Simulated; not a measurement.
# Bi: a relaxation

Wanted: a converged relaxation for Bi, and a check of what comes out. The structure is shown as the input types it.

Computed with an electronic-structure code (DFT, r2SCAN, PAW with the program's default frozen-core files, scalar-relativistic; relaxation of cell and atoms, unless a step's input says otherwise).

1 further run of the same task is left out (it didn't finish).

### Step 1. Starting point

The structure is monoclinic, space group P2/m (No. 10). Conventional cell: a = 3.238 Å, b = 3.222 Å, c = 6.444 Å, α = 90.00°, β = 90.72°, γ = 90.00°. Bi (site symmetry m) is surrounded by 6 Bi at 3.22 to 3.24 Å.

As a file:

```xyz
2
Lattice="3.2384 0.0000 0.0000 0.0000 3.2216 0.0000 -0.0805 0.0000 6.4439" Properties=species:S:1:pos:R:3 pbc="T T T"
Bi    1.4558    0.0000    1.6137
Bi    1.7022    0.0000    4.8302
```

### Step 2. The calculation

input.yaml reads:

```yaml
crystal:
  lattice:
    - [3.238376246, 0.0, 0.0]
    - [0.0, 3.22164332, 0.0]
    - [-0.0804548793, 0.0, 6.4438887882]
  atoms:
    - { symbol: Bi, position: [0.45575275, 0.0, 0.25042211] }
    - { symbol: Bi, position: [0.54424725, 0.0, 0.74957789] }
kpoints:
  mp_grid: { grid: [12, 12, 6] }
scf:
  occupations: { method: fermi_dirac, width: 0.05 }
  max_iter: 100
hamiltonian:
  xc: r2scan
  pseudopotentials: { kind: paw }
relax:
  f_tol: 0.002
  max_steps: 80
  cell: {}
output:
  forces: true
  stress: true
basis:
  ecutrho_ratio: 2
```

On the command line:

```
$ dft run input.yaml --threads 1 --pin off --max-ram 3072MiB --backend cpu --events-out ev --progress --plain --runs-dir out
```

Q: Will this input give a usable result? If not, why, and what should change?

The run converged and reported no error, with warnings (cutoff below recommended). Its log warns: «basis.ecutrho_ratio = 2 (ecutrho = 1000 eV) is below the records' recommended 2000 eV»

The suspect setting: basis.ecutrho_ratio is 2. The risk: density grid too coarse. The run converged, but that does not make its result sound.

Run again and compare: delete basis.ecutrho_ratio (the default then holds).

Of two timed runs behind this (inputs of 2 atoms), the shorter needed 2.1 min of wall time and the longer 2.8 min, on one thread of Intel Xeon 6975P-C (Granite Rapids). Of these: r2SCAN relaxation, 2.1 min. The hosts were shared with other jobs. The program was a development build.
